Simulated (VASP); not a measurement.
# Al (Fm-3m) in VASP: notebook

The runs below take Al through single point, with PBE.

Program: VASP 6.6.1. These are calculated values, not measurements. Logs are shortened: lines on timing, memory, paths and dates and some standing lists are left out, and cuts for length are marked.

### Step 1. The undisturbed crystal

It takes space group Fm-3m (No. 225, cubic). Conventional cell: a = 4.050 Å, b = 4.050 Å, c = 4.050 Å, α = 90.00°, β = 90.00°, γ = 90.00°. Al (site symmetry m-3m) is surrounded by 12 Al at 2.86 Å.

### Step 2. Single point, PBE (grid = ENCUT=520 dk=0.35 cell=3x3x3 ISMEAR=1 SIGMA=0.1 LREAL=Auto EDIFF=1e-06)

Input file INCAR:

```
PREC = Accurate ; ENCUT = 520
EDIFF = 1E-6 ; ISMEAR = 1
SIGMA = 0.1 ; LREAL = Auto
LASPH = True ; NELM = 120
ALGO = Fast ; ISIF = 2
LWAVE = False ; LCHARG = False
GGA = PE ; NBANDS = 68
```

Input file KPOINTS:

```
Automatic mesh
0
Gamma
  3 3 3
```

Input file POSCAR:

```
Al
1.0
    0.0000000000      6.0744150000      6.0744150000
    6.0744150000      0.0000000000      6.0744150000
    6.0744150000      6.0744150000      0.0000000000
Al
27
Direct
    0.0000000000      0.0000000000      0.0000000000
    0.0000000000      0.0000000000      0.3333333333
    0.0000000000      0.0000000000      0.6666666667
    0.0000000000      0.3333333333      0.0000000000
    0.0000000000      0.3333333333      0.3333333333
    0.0000000000      0.3333333333      0.6666666667
    0.0000000000      0.6666666667      0.0000000000
    0.0000000000      0.6666666667      0.3333333333
    0.0000000000      0.6666666667      0.6666666667
    0.3333333333      0.0000000000      0.0000000000
    0.3333333333      0.0000000000      0.3333333333
    0.3333333333      0.0000000000      0.6666666667
    0.3333333333      0.3333333333      0.0000000000
    0.3333333333      0.3333333333      0.3333333333
    0.3333333333      0.3333333333      0.6666666667
    0.3333333333      0.6666666667      0.0000000000
    0.3333333333      0.6666666667      0.3333333333
    0.3333333333      0.6666666667      0.6666666667
    0.6666666667      0.0000000000      0.0000000000
    0.6666666667      0.0000000000      0.3333333333
    0.6666666667      0.0000000000      0.6666666667
    0.6666666667      0.3333333333      0.0000000000
    0.6666666667      0.3333333333      0.3333333333
    0.6666666667      0.3333333333      0.6666666667
    0.6666666667      0.6666666667      0.0000000000
    0.6666666667      0.6666666667      0.3333333333
    0.6666666667      0.6666666667      0.6666666667
```

Potentials or basis: VASP PAW PBE potentials, release 64 (Al).

Command:

```sh
cat potpaw_PBE.64/Al/POTCAR > POTCAR
mpirun -np 1 vasp_std > vasp.out
```

OUTCAR:

```text
PREC = Accurate
   ENCUT = 520
   EDIFF = 1E-6
   ISMEAR = 1
   LREAL = Auto
   LASPH = True
   NELM = 120
   ISIF = 2
   GGA = PE

 Found      4 irreducible k-points:

 Following reciprocal coordinates:
            Coordinates               Weight
  0.000000  0.000000  0.000000      1.000000
  0.333333  0.000000  0.000000      8.000000
  0.333333  0.333333  0.000000      6.000000
 -0.333333  0.333333  0.000000     12.000000
   k-points           NKPTS =      4   k-points in BZ     NKDIM =      4   number of bands    NBANDS=     68
   number of dos      NEDOS =    301   number of ions     NIONS =     27
   total plane-waves  NPLWV = 262144
   dimension x,y,z NGX =    64 NGY =   64 NGZ =   64
   dimension x,y,z NGXF=   128 NGYF=  128 NGZF=  128
   ions per type =              27
   NGX,Y,Z   is equivalent  to a cutoff of  12.39, 12.39, 12.39 a.u.
   NGXF,Y,Z  is equivalent  to a cutoff of  24.77, 24.77, 24.77 a.u.
 SYSTEM =  unknown system
   PREC   = accura    normal or accurate (medium, high low for compatibility)
   ISTART =      0    job   : 0-new  1-cont  2-samecut
   ICHARG =      2    charge: 1-file 2-atom 10-const
   ISPIN  =      1    spin polarized calculation?
   LNONCOLLINEAR =      F non collinear calculations
   LSORBIT =      F    spin-orbit coupling
   LASPH  =      T    aspherical Exc in radial PAW
   ENCUT  =  520.0 eV  38.22 Ry    6.18 a.u.  15.97 15.97 15.97*2*pi/ulx,y,z
   NELM   =    120;   NELMIN=  2; NELMDL= -5     # of ELM steps
   EDIFF  = 0.1E-05   stopping-criterion for ELM
   LREAL  =      T    real-space projection
   EDIFFG = 0.1E-04   stopping-criterion for IOM
   NSW    =      0    number of steps for IOM
[... 5 lines left out ...]
   TEBEG  =    0.0;   TEEND  =   0.0 temperature during run
   PSTRESS=    0.0 pullay stress
   NELECT =      81.0000    total number of electrons
   NUPDOWN=      -1.0000    fix difference up-down
   EMIN   =  10.00;   EMAX   =-10.00  energy-range for DOS
   EFERMI =   0.00;   METHOD = LEGACY
   ISMEAR =     1;   SIGMA  =   0.10  broadening in eV -4-tet -1-fermi 0-gaus
   EFERMI_NEDOS =   21; number of points for ismear=-14 and -15
   IALGO  =     68    algorithm
   IMIX   =      4    mixing-type and parameters
     AMIX     =   0.40;   BMIX     =  1.00
     AMIX_MAG =   1.60;   BMIX_MAG =  1.00
  volume/ion in A,a.u.               =      16.60       112.04
  Fermi-wavevector in a.u.,A,eV,Ry     =   0.925526  1.748991 11.654733  0.856599
  Thomas-Fermi vector in A             =   2.051390
   LORBIT       =      0    0 simple, 1 ext, 2 COOP (PROOUT), +10 PAW based schemes
   GGA     = PE    functional components
   LHFCALC =     F    Hartree Fock is set to
   AEXX    =    0.0000 exact exchange contribution
   IVDW    =     0    specifies the selected vdW correction
   LEPSILON=     F    determine dielectric tensor
   LRPA    =     F    only Hartree local field effects (RPA)
 non-spin polarized calculation
 RMM-DIIS sequential band-by-band and
 Methfessel and Paxton  Order N= 1 SIGMA  =   0.10
  energy-cutoff  :      520.00
  volume of cell :      448.27
 maximum number of plane-waves:     12074
   NGX = 31   NGY = 31   NGZ = 31

 number of electron      81.0000000 magnetization

 Free energy of the ion-electron system (eV)
  ---------------------------------------------------
  ext. energy  EPLUGINS =         0.00000000
  ---------------------------------------------------
  free energy    TOTEN  =      -100.32497396 eV

  energy without entropy =     -100.29176190  energy(sigma->0) =     -100.31390327

 E-fermi :   7.9180     XC(G=0): -10.1734

 val. band max:        7.7992503713   @ k =   0.3333   0.3333   0.0000
 cond. band min:       7.9434559828   @ k =  -0.3333   0.3333   0.0000
 fundamental gap:      0.1442056114
 Fermi energy:         7.9179687075

 k-point     1 :       0.0000    0.0000    0.0000
  band No.  band energies     occupation
      1      -3.1556      2.00000
      2      -0.1773      2.00000
      3      -0.1773      2.00000
      4      -0.1773      2.00000
      5      -0.1773      2.00000
      6      -0.1773      2.00000
[... 44 lines left out ...]
     51       8.3197     -0.00000
     52       8.4299     -0.00000

 k-point     2 :       0.3333    0.0000    0.0000
  band No.  band energies     occupation
      1      -2.8216      2.00000
      2      -1.8243      2.00000
      3      -0.5053      2.00000
      4      -0.5053      2.00000
      5      -0.5053      2.00000
      6      -0.1778      2.00000
[... 44 lines left out ...]
     51       9.9086     -0.00000
     52       9.9086     -0.00000

 k-point     3 :       0.3333    0.3333    0.0000
  band No.  band energies     occupation
      1      -2.7104      2.00000
      2      -1.3833      2.00000
      3      -1.0534      2.00000
      4      -1.0534      2.00000
      5      -1.0534      2.00000
      6      -1.0534      2.00000
[... 44 lines left out ...]
     51       9.9869      0.00000
     52       9.9869      0.00000

 k-point     4 :      -0.3333    0.3333    0.0000
  band No.  band energies     occupation
      1      -2.2666      2.00000
      2      -1.9347      2.00000
      3      -1.9347      2.00000
      4      -0.9436      2.00000
      5      -0.9436      2.00000
      6       0.3673      2.00000
[... 44 lines left out ...]
     51       9.7554     -0.00000
     52       9.7554     -0.00000
 [bands above 52 left out]

------------------------ aborting loop because EDIFF is reached ----------------------------------------

  FORCE on cell =-STRESS in cart. coord.  units (eV):
  Direction    XX          YY          ZZ          XY          YZ          ZX
  --------------------------------------------------------------------------------------
  -------------------------------------------------------------------------------------
  Total       -0.4882903     -0.4882903     -0.4882903      0.0000000      0.0000000     -0.0000000
  in kB       -1.7452004     -1.7452004     -1.7452004      0.0000000      0.0000000     -0.0000000
  external PRESSURE =      -1.7452004 kB  Pullay stress =       0.0000000 kB

 VOLUME and BASIS-vectors are now :
 -----------------------------------------------------------------------------
  energy-cutoff  :      520.00
  volume of cell :      448.27
      direct lattice vectors                 reciprocal lattice vectors
     0.000000000  6.074415000  6.074415000    -0.082312453  0.082312453  0.082312453
     6.074415000  0.000000000  6.074415000     0.082312453 -0.082312453  0.082312453
     6.074415000  6.074415000  0.000000000     0.082312453  0.082312453 -0.082312453

 POSITION                                       TOTAL-FORCE (eV/Angst)
 -----------------------------------------------------------------------------------
      0.00000      0.00000      0.00000        -0.000000     -0.000000     -0.000000
      2.02480      2.02480      0.00000        -0.000000     -0.000000     -0.000000
      4.04961      4.04961      0.00000        -0.000000     -0.000000     -0.000000
      2.02480      0.00000      2.02480         0.000000     -0.000000     -0.000000
      4.04961      2.02480      2.02480         0.000000      0.000000      0.000000
      6.07442      4.04961      2.02480        -0.000000     -0.000000     -0.000000
[... 19 lines left out ...]
      6.07442      6.07442      8.09922        -0.000000     -0.000000      0.000000
      8.09922      8.09922      8.09922         0.000000     -0.000000     -0.000000
 -----------------------------------------------------------------------------------
    total drift:                               -0.000000     -0.000000     -0.000000

  FREE ENERGIE OF THE ION-ELECTRON SYSTEM (eV)
  ---------------------------------------------------
  free  energy   TOTEN  =      -100.3249739560 eV

  energy  without entropy=     -100.2917618950  energy(sigma->0) =     -100.31390327
```

Run time: 82 s. Hardware: 1 thread of Intel Xeon 6975P-C (Granite Rapids), shared host; peak memory 0.54 GiB.

The run converged, but some of its settings lie outside the range that counts as converged, so its numbers aren't taken as properties of the crystal.

What came out:

```yaml
Free_energy: -100.3250 eV
Pressure: -0.2 GPa
Band_gap_on_the_k_mesh: none (metal or under the smearing width)
```

### Step 3. Single point, PBE (grid = ENCUT=400 dk=0.9 cell=3x3x2 ISMEAR=1 SIGMA=0.1 LREAL=Auto EDIFF=1e-06)

Input file INCAR:

```
SYSTEM = Al
PREC = Accurate
ENCUT = 400
EDIFF = 1E-6
ISMEAR = 1
SIGMA = 0.1
LREAL = Auto
LASPH = .TRUE.
NELM = 120
ALGO = Fast
ISIF = 2
LWAVE = .FALSE.
LCHARG = .FALSE.
GGA = PE
NBANDS = 45
```

Input file KPOINTS:

```
Automatic mesh
0
G
  1 1 2
  0 0 0
```

Input file POSCAR:

```
Al
1.0
    0.0000000000      6.0744150000      6.0744150000
    6.0744150000      0.0000000000      6.0744150000
    4.0496100000      4.0496100000      0.0000000000
Al
18
Direct
    0.0000000000      0.0000000000      0.0000000000
    0.0000000000      0.0000000000      0.5000000000
    0.0000000000      0.3333333333      0.0000000000
    0.0000000000      0.3333333333      0.5000000000
    0.0000000000      0.6666666667      0.0000000000
    0.0000000000      0.6666666667      0.5000000000
    0.3333333333      0.0000000000      0.0000000000
    0.3333333333      0.0000000000      0.5000000000
    0.3333333333      0.3333333333      0.0000000000
    0.3333333333      0.3333333333      0.5000000000
    0.3333333333      0.6666666667      0.0000000000
    0.3333333333      0.6666666667      0.5000000000
    0.6666666667      0.0000000000      0.0000000000
    0.6666666667      0.0000000000      0.5000000000
    0.6666666667      0.3333333333      0.0000000000
    0.6666666667      0.3333333333      0.5000000000
    0.6666666667      0.6666666667      0.0000000000
    0.6666666667      0.6666666667      0.5000000000
```

Potentials or basis: VASP PAW PBE potentials, release 64 (Al).

Command:

```sh
cat potpaw_PBE.64/Al/POTCAR > POTCAR
mpirun -np 1 vasp_std > vasp.out
```

It took 42 s on 1 thread of Intel Xeon Platinum 8175M at 2.50GHz (Skylake/Cascade Lake), shared host; peak memory 0.32 GiB.

The run converged, but some of its settings lie outside the range that counts as converged, so its numbers aren't taken as properties of the crystal.

Results:

```
Free energy            : -65.3508 eV
Pressure               : -0.2 GPa
Band gap on the k mesh : none (metal or under the smearing width)
```

Caveat: the k mesh is coarse (spacing up to 0.90 Å⁻¹), so the values aren't converged; the run breaks the cell's symmetry a little.

(Part 1 of 2 ends here.)
